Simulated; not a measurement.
# MoS2 (R3m): settings compared

Aim: see how the results for MoS2 move with the level of theory and the settings. Levels: PBEsol+D3(BJ), LDA, r2SCAN+U. Tasks: single point, atomic charges.

All numbers are computed with an electronic-structure code; they aren't measurements. Logs are shortened: lines on timing, memory, paths and dates and some standing lists are left out, and cuts for length are marked.

## 1. The crystal as given

The structure is trigonal, space group R3m (No. 160). Conventional cell: a = 3.160 Å, b = 3.160 Å, c = 18.450 Å, α = 90.00°, β = 90.00°, γ = 120.00°. Mo (site symmetry 3m) is surrounded by 6 S at 2.39 Å. Around S (site symmetry 3m) lie 3 Mo at 2.39 Å. Around S (site symmetry 3m) lie 3 Mo at 2.39 Å.

Measurements of this composition are mostly on another form, of space group No. 194.

## 2. Single point, PBEsol+D3(BJ)

Contents of input.yaml:

```yaml
crystal:
  lattice:
    - [1.58, 0.9122134253, 6.15]
    - [-1.58, 0.9122134253, 6.15]
    - [0.0, -1.8244268506, 6.15]
  atoms:
    - { symbol: Mo, position: [0.0, 0.0, 0.0] }
    - { symbol: S, position: [0.417, 0.417, 0.417] }
    - { symbol: S, position: [0.25, 0.25, 0.25] }
hamiltonian:
  xc: pbesol
  pseudopotentials: { kind: paw, source: dft }
  dispersion: d3bj
kpoints:
  mp_grid: { grid: [8, 8, 8] }
scf:
  occupations: { method: fixed }
output:
  forces: true
  stress: true
  eigenvalues: true
  write_density: true
  write_potential: true
  elf: true
  volumetric_format: npy
```

Potentials or basis: built-in PAW earlier set.

Launch:

```sh
$ dft run input.yaml --threads 2 --pin off --max-ram 5120MiB --backend cpu --events-out ev --progress --plain --runs-dir out
```

What it wrote:

```text
Warning: RAYON_NUM_THREADS=2 ignored (pool sized by the plan → 2); use --threads N
basis.fft_grid_basis auto: the FFT boxes are laid along the combinations [[1, -1, 0], [0, 1, 0], [0, -1, 1]] of the cell's own vectors, 3.160, 6.415 and 3.160 Å long. The dense box has 27×54×27 points. Along the cell's own vectors, as sized, it would have 54×54×54, 4.00 times as many. Of the 6 symmetry operations that the crystal satisfies within crystal.symmetry.tolerance (time reversal apart; of a slab, those that keep its plane) the dense box along the cell's own vectors carries 6, and the one as laid loses 4 of those. basis.fft_grid_basis: typed keeps the cell's own vectors: state it where this run's energies or levels are differenced outside the engine with another run's, or held beside a run that keeps those vectors. Those combinations have planes normal to reciprocal vector 3, as the cell's own vectors have. Each planar average written beside output.write_density, output.write_potential has a row for each plane of the box: 27. The volumetric files lie along those combinations, not along the cell's own vectors: a cube or XSF file states them, and fields.json those of NumPy files.
Engine: dft, aarch64-unknown-linux-gnu
Pseudopotentials: kind: paw
Pseudopotential: Mo, paw, valence charge 14, recommended cutoff 500 eV (normal), Mo.paw
Pseudopotential: S, paw, valence charge 6, recommended cutoff 510 eV (normal), S.paw
Functional definition: PBEsol
  exchange = pbesol_x
  correlation = pbesol_c
Crystal: 3 atoms, lattice volume = 53.184 Å³
Basis set: ecut = 510 eV, 1397 PW (Γ), FFT grids on a1−a2, a2, −a2+a3, exchange–correlation on 54×108×54 points (8 copies of the dense FFT grid, shifted against one another)
Bands: 17, of which v1, the nominal top of the filled ones, is band 13 counted from 1 (12 counted from 0)
Symmetry: 6 space group operations
Space group: R3m (ITA 160), of the structure as read, at distance tolerance 3.8e-5 Å
k-points: 65 of 512 (time reversal used)
Non-local potential: Mo, projectors of the file, l = 0: 3, l = 1: 3, l = 2: 2, l = 3: 2
Non-local potential: S, projectors of the file, l = 0: 2, l = 1: 2, l = 2: 2
PAW form: soft (Blöchl's): semilocal exchange-correlation on the pseudo side does not see the compensation charge
PAW frozen core: Mo, regenerated for the run's functional, and the local potential with it (the file was generated under x = pbe(κ = 0.804, μ = 0.2195149727645171), c = pbe(β = 0.06672455060314922))
PAW frozen core: S, regenerated for the run's functional, and the local potential with it (the file was generated under x = pbe(κ = 0.804, μ = 0.2195149727645171), c = pbe(β = 0.06672455060314922))
PAW one-centre angular grid: Mo, 590 points (default); XC on 64 Gauss nodes
PAW one-centre angular grid: S, 110 points (default); XC on 64 Gauss nodes
Initial density: superposition of atomic densities (chi_scale 0.1, normalization cell, long waves kept (reshape's long-wave potential 0.07 eV rms))
Initial wavefunctions: pseudopotential atomic-orbital guess
Functional: x = pbesol(κ = 0.804, μ = 0.12345679012345678), c = pbesol(β = 0.046)
SCF iter   1: F=—  HF=-6672.788081 eV  |F-HF|=—  |Δ(HF+E_count)|=         —  Δρ=6.07e-2  dr2=2.30e0  ethr=3.10e-3  ⟨swp⟩=4.7  Hψ=5519  notcnv=0  defer=105
preconditioner: auto → none  [insulator: Δε(μ)=0.886 eV  Ē_g=8.617 eV  n_scr=16 (ndim 8)  ℏωp=21.6 eV  f_vac=0.002  ε∞_Penn≈7.3]
SCF iter   2: F=—  HF=-6672.085118 eV  |F-HF|=—  |Δ(HF+E_count)|=   7.03e-1  Δρ=2.78e-2  dr2=4.28e-1  ethr=3.10e-3  ⟨swp⟩=3.0  Hψ=2811  notcnv=0  defer=114
SCF iter   3: F=—  HF=-6672.117247 eV  |F-HF|=—  |Δ(HF+E_count)|=   3.21e-2  Δρ=2.41e-2  dr2=7.53e-1  ethr=1.65e-3  ⟨swp⟩=3.3  Hψ=2222  notcnv=0  defer=111
SCF iter   4: F=—  HF=-6672.009239 eV  |F-HF|=—  |Δ(HF+E_count)|=   1.08e-1  Δρ=9.40e-3  dr2=3.08e-2  ethr=1.65e-3  ⟨swp⟩=2.1  Hψ=1738  notcnv=0  defer=128
SCF iter   5: F=—  HF=-6672.004442 eV  |F-HF|=—  |Δ(HF+E_count)|=   4.80e-3  Δρ=2.36e-3  dr2=1.74e-3  ethr=1.18e-4  ⟨swp⟩=2.1  Hψ=1333  notcnv=0  defer=129
SCF iter   6: F=—  HF=-6672.004352 eV  |F-HF|=—  |Δ(HF+E_count)|=   9.02e-5  Δρ=6.18e-4  dr2=4.20e-4  ethr=6.68e-6  ⟨swp⟩=2.1  Hψ=1640  notcnv=0  defer=130
SCF iter   7: F=—  HF=-6672.004277 eV  |F-HF|=—  |Δ(HF+E_count)|=   7.50e-5  Δρ=1.85e-4  dr2=9.29e-6  ethr=1.62e-6  ⟨swp⟩=2.3  Hψ=1542  notcnv=0  defer=124
SCF iter   8: F=—  HF=-6672.004283 eV  |F-HF|=—  |Δ(HF+E_count)|=   5.98e-6  Δρ=7.42e-5  dr2=8.69e-7  ethr=3.57e-8  ⟨swp⟩=2.6  Hψ=1669  notcnv=0  defer=21
SCF iter   9: F=-6672.004283 eV  HF=-6672.004283 eV  |F-HF|=1.08e-8  |Δ(HF+E_count)|=   1.64e-7  Δρ=9.04e-6  dr2=2.93e-8  ethr=3.85e-10  ⟨swp⟩=11.0  Hψ=10248  notcnv=0
SCF 1 converged in 9 iterations: F = -6672.004283 eV  dr2 = 2.93e-8
SCF converged after 9 iterations
Free energy (F): -6672.004283 eV
Harris-Foulkes:  -6672.004283 eV  (|F-HF|=1.08e-8)
Internal energy: -6672.004283 eV  (E = F + TS)
E sigma→0 (E₀):  -6672.004283 eV
Fermi energy:    11.048933 eV
--- Per-component energies (eV) ---
  E_band       = -155.148371
  E_kinetic    = 766.998137
  E_local      = -2239.606879  (includes V_loc(G=0)·N_el)
  E_nonlocal   = 339.909481
  E_hartree    = 764.786894
  E_xc         = -503.712649
  E_vxc        = -463.405327  (∫ρ·V_xc dr)
  E_paw        = -4181.205562  (= ΣΔE_a)
  E_vpaw       = -88.623256  (= ΣTr[D̂ρ^β])
  E_aug_tail   = 0.000307  (compensation charges beyond the density's cutoff)
  E_ewald      = -1618.402598
  E_disp       = -1.105318  (pairwise vdW)
  E_core_change = 0.333905  (= ΣΔE_core)
  E_smearing   = -0.000000  (= −TS)
  E_closure    = 0.000000  (closes the sum)
  Σ components = -6672.004283   (vs F -6672.004283, Δ=0.00e0)
--- Forces (eV/Å), atoms counted from 1 ---
  atom   1  Mo     0.00000000    -0.00000000     0.08662259
  atom   2  S     -0.00000000     0.00000000     0.19353952
  atom   3  S      0.00000000    -0.00000000    -0.28013542
  max |Σ_I F_I| component: 2.67e-5 eV/Å
--- Stress (GPa, compression-positive) ---
       -4.032514       0.000000       0.000000
        0.000000      -4.032514       0.000000
        0.000000       0.000000      -1.174234
  P = ⅓ Tr σ = -3.0798 GPa (-30.798 kbar)
--- Band table (eV; the first three rows and the last of 65) ---
  k-point 0: bands = ["-50.4433", "-24.6373", "-24.3975", "-24.3975", "-4.0920", "-2.3454", "3.9759", "7.5455", "7.5455", "8.6898", "8.6898", "9.7777", "9.8394", "13.0556", "13.0556", "13.4972", "13.4972"]
  k-point 1: bands = ["-50.4372", "-24.6250", "-24.4595", "-24.4115", "-3.8491", "-2.2729", "4.2496", "7.0660", "7.7969", "7.9542", "8.3337", "9.7424", "10.0292", "12.7948", "12.9953", "13.2370", "13.4510"]
  k-point 2: bands = ["-50.4222", "-24.6068", "-24.5952", "-24.4452", "-3.2046", "-2.0807", "4.7397", "6.2777", "6.8326", "7.6653", "8.4373", "9.3662", "9.4980", "12.2421", "12.8101", "13.5983", "14.0791"]
  k-point 64: bands = ["-50.4433", "-24.6374", "-24.3975", "-24.3975", "-3.8437", "-2.7707", "4.9747", "7.4949", "7.5316", "7.5316", "8.7170", "8.7170", "11.0489", "13.1524", "13.1524", "13.3618", "13.3618"]
```

Run time: 6.5 s. Hardware: 2 threads of Arm Neoverse V1, shared host; peak memory 0.38 GiB.

The run converged, but some of its settings lie outside the range that counts as converged (typed here: kpoints.mp_grid.grid = 8 × 8 × 8), so its numbers aren't taken as properties of the crystal.

What came out:

* Free energy: -6672.0043 eV
* Pressure: -3.1 GPa
* Largest force: 0.280 eV/Å
* Band gap on the k mesh: 0.98 eV, indirect (least direct gap 2.03 eV)

Caveat: the PAW data sets come from PBE, with cores solved anew for the run's functional, which leaves a small shift of forces and pressure.

## 3. Atomic charges, LDA, non-collinear spin, program default start, spin-orbit coupling

Contents of input.yaml:

```yaml
crystal:
  lattice:
    - [1.58, 0.9122134253, 6.15]
    - [-1.58, 0.9122134253, 6.15]
    - [0.0, -1.8244268506, 6.15]
  atoms:
    - { symbol: Mo, position_ang: [0.0, 0.0, 0.0] }
    - { symbol: S, position_ang: [0.0, 0.0, 7.69365] }
    - { symbol: S, position_ang: [0.0, 0.0, 4.6125] }
hamiltonian:
  xc: lda
  pseudopotentials: { kind: paw_fr }
magnetization:
  noncollinear: true
  spin_orbit: true
kpoints:
  mp_grid: { grid: [10, 10, 10] }
scf:
  occupations: { method: fermi_dirac, width: 0.05 }
output:
  forces: true
  stress: true
  eigenvalues: true
  bader: true
  populations: true
```

Potentials or basis: built-in PAW.

Launch:

```sh
$ dft run input.yaml --threads 2 --pin off --max-ram 5120MiB --backend cpu --events-out ev --progress --plain --runs-dir out
```

What it wrote:

```text
Warning: RAYON_NUM_THREADS=2 ignored (pool sized by the plan → 2); use --threads N
basis.fft_grid_basis auto: the FFT boxes are laid along the combinations [[1, 0, -1], [0, 1, -1], [0, 0, 1]] of the cell's own vectors, 3.160, 3.160 and 6.415 Å long. The dense box has 24×24×45 points. Along the cell's own vectors, as sized, it would have 45×45×45, 3.52 times as many. Of the 6 symmetry operations that the crystal satisfies within crystal.symmetry.tolerance (time reversal apart; of a slab, those that keep its plane) the dense box along the cell's own vectors carries 6, and the one as laid loses 4 of those. basis.fft_grid_basis: typed keeps the cell's own vectors: state it where this run's energies or levels are differenced outside the engine with another run's, or held beside a run that keeps those vectors.
[... 1 set-up line as earlier in the session ...]
Pseudopotentials: kind: paw_fr
Pseudopotential: Mo, paw_fr, valence charge 14, recommended cutoff 420 eV (normal), Mo.paw#standard-fr
Pseudopotential: S, paw_fr, valence charge 6, recommended cutoff 420 eV (normal), S.paw#standard-fr
Functional definition: SPW92
  exchange = slater_x
  correlation = pw_c
non-collinear run that drives no moment, with spin-orbit: no starting moment large enough to seed its density (crystal.atoms[].spin), no starting occupations that ask for one, no magnetisation constraint and no magnetic field, so the semilocal B_xc is pinned to zero
Crystal: 3 atoms, lattice volume = 53.184 Å³
Basis set: ecut = 420 eV, 1011 PW (Γ), FFT grids on a1−a3, a2−a3, a3
[... 63 lines left out ...]
        0.000000       0.000000      -0.748180
  P = ⅓ Tr σ = -2.4197 GPa (-24.197 kbar)
--- Band table (eV; the first three rows and the last of 116) ---
  k-point 0: bands = ["-50.5651", "-50.5651", "-26.3921", "-26.3921", "-23.9332", "-23.9332", "-23.7602", "-23.7602", "-4.2351", "-4.2351", "-2.4853", "-2.4853", "3.8036", "3.8036", "7.3286", "7.3286", "7.3948", "7.3948", "8.4602", "8.4602", "8.5478", "8.5478", "9.5984", "9.5984", "9.6523", "9.6523", "12.8181", "12.8181", "12.9012", "12.9012", "13.3002", "13.3002", "13.3027", "13.3027"]
  k-point 1: bands = ["-50.5611", "-50.5611", "-26.4028", "-26.4026", "-23.9382", "-23.9380", "-23.7864", "-23.7864", "-4.0782", "-4.0780", "-2.4388", "-2.4387", "3.9839", "3.9840", "7.0390", "7.0396", "7.5262", "7.5263", "7.9806", "7.9839", "8.2698", "8.2699", "9.5629", "9.5728", "9.8559", "9.8623", "12.7258", "12.7641", "12.8004", "12.8403", "13.0651", "13.1052", "13.1559", "13.1960"]
  k-point 2: bands = ["-50.5505", "-50.5505", "-26.4317", "-26.4315", "-23.9602", "-23.9598", "-23.8436", "-23.8435", "-3.6414", "-3.6408", "-2.3092", "-2.3087", "4.4043", "4.4056", "6.3819", "6.3855", "7.0940", "7.1029", "7.7468", "7.7475", "7.9736", "7.9744", "9.3984", "9.4076", "9.5929", "9.5948", "12.1123", "12.1250", "12.7739", "12.7790", "13.0819", "13.0831", "13.6431", "13.6497"]
  k-point 115: bands = ["-50.5651", "-50.5651", "-26.3921", "-26.3921", "-23.9333", "-23.9333", "-23.7602", "-23.7602", "-3.9841", "-3.9841", "-2.9156", "-2.9156", "4.8179", "4.8179", "7.2763", "7.2763", "7.3153", "7.3153", "7.3936", "7.3936", "8.4896", "8.4896", "8.5750", "8.5750", "10.8716", "10.8716", "12.9149", "12.9149", "12.9935", "12.9935", "13.1655", "13.1655", "13.1714", "13.1714"]
--- Löwdin populations: 3 sites ---
  site symbol       q [e]
     0     Mo     13.7150
     1      S      6.0424
     2      S      6.0372
  spilling = 0.007900 (of n_electrons = 26.000000)
--- Bader charges: 3 sites ---
  site symbol  charge [e]  shift [e]  m_x [muB]  m_y [muB]  m_z [muB]
     0     Mo      1.1650     0.0025     0.0000     0.0000     0.0000
     1      S     -0.5824     0.0012     0.0000     0.0000     0.0000
     2      S     -0.5826     0.0012     0.0000     0.0000     0.0000
  estimated error of the sums over rays = 2.7e-4 e
```

populations.tsv:

```text
# site	symbol	l	j	q
# orbitals = lowdin
# n_electrons = 26.000000
# spilling = 0.007900
0	Mo	0_4S	0.5	1.965358
0	Mo	0_5S	0.5	0.522544
0	Mo	1_4P	0.5	1.998015
0	Mo	1_4P	1.5	3.995390
0	Mo	2_4D	1.5	2.136452
0	Mo	2_4D	2.5	3.097232
1	S	0_3S	0.5	1.761856
1	S	1_3P	0.5	1.437090
1	S	1_3P	1.5	2.843427
2	S	0_3S	0.5	1.759911
2	S	1_3P	0.5	1.436046
2	S	1_3P	1.5	2.841273
```

Wall time 46 s (2 threads of Arm Neoverse V1, shared host); peak memory 0.66 GiB.

Results:

```yaml
Free_energy: -6586.0079 eV
Pressure: -2.4 GPa
Largest_force: 0.083 eV/Å
Band_gap_on_the_k_mesh: 0.84 eV, indirect (least direct gap 1.88 eV)
Net_moment: 0.00 μB per cell
Absolute_moment: 0.00 μB per cell
Bader_charges: Mo +1.17; S -0.58 e
```

Forces on the atoms (eV/Å):
```
Mo   0.000  0.000  0.083
S    0.000  0.000 -0.001
S    0.000  0.000 -0.082
```

Moments on the atoms (μB; x, y, z):
```
Mo  0.00 0.00 0.00
S   0.00 0.00 0.00
S   0.00 0.00 0.00
```

Caveat: the PAW data sets come from PBE, with cores solved anew for the run's functional, which leaves a small shift of forces and pressure. A k mesh can miss the band edges.

(Part 1 of 2 ends here.)
